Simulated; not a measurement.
Predict the output of the script below (unnamed code through its Python package).

The script reads `scf.yaml`:
```yaml
crystal:
  lattice:
    - [5.847569, 0.0, 0.0]
    - [0.0, 6.032702, 0.0]
    - [0.0, 0.0, 6.254172]
  atoms:
    - { symbol: H, position: [0.446363, 0.373128, 0.672291] }
    - { symbol: H, position: [0.946363, 0.126872, 0.327709] }
    - { symbol: H, position: [0.053637, 0.626872, 0.172291] }
    - { symbol: H, position: [0.553637, 0.873128, 0.827709] }
    - { symbol: Br, position: [0.743866, 0.745167, 0.74799] }
    - { symbol: Br, position: [0.256134, 0.245167, 0.75201] }
    - { symbol: Br, position: [0.243866, 0.754833, 0.25201] }
    - { symbol: Br, position: [0.756134, 0.254833, 0.24799] }
kpoints:
  mp_grid: { kspacing: 0.4 }
hamiltonian:
  xc: lda
scf:
  occupations: { method: fixed }
  algorithm: direct_min
  mixing: { algorithm: broyden, beta: 0.2 }
basis:
  ecutwfc: "420 eV"
output:
  forces: true
```

Script `run_yaml_run.py`:
```python
'''Run a YAML input for HBr from Python.'''

import json

import dft

planned = dft.Session.from_deck('scf.yaml').plan(threads=1, pin='off')
outcome = planned.execute()
data = outcome.report

n_atoms = len(data['lattice']['sites'])
print('F =', round(data['free_energy_ev'], 4), 'eV for', n_atoms, 'atoms')
print('E(sigma -> 0) =', round(data['energy_sigma0_ev'], 4), 'eV, TS =', round(data['entropy_ts_ev'], 5), 'eV')
print('closed by', data['closed_by'], 'after', data['n_iterations'], 'iterations')

# forces, one row an atom
print('forces (eV/A)')
for site, force in zip(outcome.lattice.sites, data['forces_ev_ang']):
    print(f'  {site.symbol:2s} {force[0]:9.4f} {force[1]:9.4f} {force[2]:9.4f}')

used = data['setup']
print('cutoffs (eV):', used['ecut_ev'], used['ecutrho_ev'], ' FFT grid:', used['fft_dense'])
print('cell volume {:.3f} A^3, {} symmetry operations'.format(used['cell_volume_ang3'], used['n_sym_ops']))

keep = ['free_energy_ev', 'energy_sigma0_ev', 'fermi_energy_ev', 'n_iterations', 'converged', 'magnetization_mub', 'n_kpoints']
with open('hbr.json', 'w') as handle:
    json.dump({key: data[key] for key in keep}, handle, indent=1)
```

```console
$ python run_yaml_run.py
F = -10838.9507 eV for 8 atoms
E(sigma -> 0) = -10838.9507 eV, TS = 0.0 eV
closed by deck_thresholds after 6 iterations
forces (eV/A)
  H     0.0836    0.1030   -0.0158
  H     0.0836   -0.1030    0.0158
  H    -0.0836   -0.1030   -0.0158
  H    -0.0836    0.1030    0.0158
  Br    0.0113   -0.1130   -0.0288
  Br   -0.0113   -0.1130    0.0288
  Br    0.0113    0.1130    0.0288
  Br   -0.0113    0.1130   -0.0288
cutoffs (eV): 420.0 1680.0  FFT grid: [40, 45, 45]
cell volume 220.626 A^3, 4 symmetry operations
```

`hbr.json`, as written:
```json
{
 "free_energy_ev": -10838.95069156092,
 "energy_sigma0_ev": -10838.95069156092,
 "fermi_energy_ev": -1.96296808159448,
 "n_iterations": 6,
 "converged": true,
 "magnetization_mub": 0.0,
 "n_kpoints": 8
}
```

What to keep in mind:
- The settings weren't tested for convergence.
- The structure comes from a database of computed cells and needn't be a stable or known phase.
- Timing: 11 s on 1 thread of Arm Neoverse V1, with other jobs on the host, peak memory 0.38 GiB.
